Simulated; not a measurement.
TaNi3:

```
Ta Ni
1.0
    -1.81350    1.81350    3.72750
     1.81350   -1.81350    3.72750
     1.81350    1.81350   -3.72750
Ta Ni
1 3
Direct
  0.00000 0.00000 0.00000
  0.50000 0.50000 0.00000
  0.25000 0.75000 0.50000
  0.75000 0.25000 0.50000
```

Base run:

- Program: an electronic-structure code
- Functional: PBE
- Potentials or basis: built-in PAW
- Cutoff: 420 eV (not typed: the program's choice for these potentials)
- k mesh: 9 × 9 × 9
- Occupations: fermi-dirac, width 0.05 eV
- Spin: collinear spin, ferromagnetic start
- Starting moments: [0.0, 0.2666666667, 0.2666666667, 0.2666666667] μB
- Fixed moment: 0.8 μB

Its results: pressure 3.1 GPa; site moments Ta +0.12; Ni +0.25, +0.15 μB.

Problem. After a change of settings the same cell gave: pressure 9.9 GPa; site moments Ta +0.37; Ni +0.84, +0.73 μB. Which change was it?
A. fixed moment from 0.8 μB to 2.2 μB; moments at the start from [0.0, 0.27, 0.27, 0.27] to [0.0, 0.73, 0.73, 0.73]
B. fixed moment from 0.8 μB to 3.8 μB; moments at the start from [0.0, 0.27, 0.27, 0.27] to [0.0, 1.27, 1.27, 1.27]
C. fixed moment from 0.8 μB to 3 μB; moments at the start from [0.0, 0.27, 0.27, 0.27] to [0.0, 1.0, 1.0, 1.0]
D. fixed moment from 0.8 μB to 1.5 μB; moments at the start from [0.0, 0.27, 0.27, 0.27] to [0.0, 0.5, 0.5, 0.5]

Solution. C.

Caveats: the total moment is fixed, so each spin has its own Fermi level; the thresholds are loose for stress.

Time and hardware: 7 timed runs behind this (PBE single point; inputs of 4 atoms) took 13 to 24 s of wall time each (median 15 s), on 2 threads of Arm Neoverse V1. Launch command: `dft run input.yaml --threads 2 --pin off --max-ram 5632MiB --backend cpu --events-out ev --progress --plain --runs-dir out`. The hosts were shared with other jobs. The program was a development build.
